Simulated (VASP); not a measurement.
Wanted: the native input for a VASP 6.6.1 run.

- Task: single point
- Functional: r2SCAN
- Potentials or basis: VASP PAW PBE potentials, release 64 (Th, As)
- Cutoff: 520 eV
- k mesh: 10 × 10 × 10
- Occupations: fermi-dirac, width 0.05 eV
- Spin: no spin polarisation
- Dipole correction: no
- Further INCAR settings: ALGO = Normal; EDIFF = 1e-06; NBANDS = 16

ThAs:

```
CELL_PARAMETERS angstrom
0.00000 2.98600 2.98600
2.98600 0.00000 2.98600
2.98600 2.98600 0.00000
ATOMIC_POSITIONS crystal
Th 0.00000 0.00000 0.00000
As 0.50000 0.50000 0.50000
```

The input as run:

POSCAR

```
ThAs
1.0
    0.0000000000      2.9860000000      2.9860000000
    2.9860000000      0.0000000000      2.9860000000
    2.9860000000      2.9860000000      0.0000000000
Th As
1 1
Direct
    0.0000000000      0.0000000000      0.0000000000
    0.5000000000      0.5000000000      0.5000000000
```

INCAR.step1

```
PREC = Accurate ; ENCUT = 520
ISMEAR = -1 ; SIGMA = 0.05
LREAL = F ; LASPH = T
NELM = 80 ; NBANDS = 16
GGA = PE ; ALGO = Normal
EDIFF = 1E-4 ; LWAVE = T
LCHARG = F
```

INCAR.step2

```
PREC = Accurate ; ENCUT = 520
EDIFF = 1E-6 ; ISMEAR = -1
SIGMA = 0.05 ; LREAL = F
LASPH = T ; NELM = 80
ALGO = Normal ; ISIF = 2
LWAVE = F ; LCHARG = F
METAGGA = R2SCAN ; LMIXTAU = T
NBANDS = 16 ; ISTART = 1
```

KPOINTS

```
regular mesh
0
Gamma
  10 10 10
```

Potentials or basis: VASP PAW PBE potentials, release 64 (Th, As).

Run with:

```console
$ cat potpaw_PBE.64/Th/POTCAR potpaw_PBE.64/As/POTCAR > POTCAR
$ cp INCAR.step1 INCAR
$ mpirun -np 1 vasp_std > vasp.out
$ cp INCAR.step2 INCAR
$ mpirun -np 1 vasp_std > vasp.out
```

It gave:

```json
{
  "Pressure": "2.2 GPa",
  "Band gap on the k mesh": "none (metal or under the smearing width)"
}
```

Caveat: the PAW data sets were made with another functional, which shifts forces and pressure a little; spin-orbit coupling is left out, which moves the levels of the heavy elements.

Run time: 2.1 min on 1 thread of Intel(R) Xeon(R) Platinum 8559C (Emerald Rapids) (shared host), peak memory 0.22 GiB.
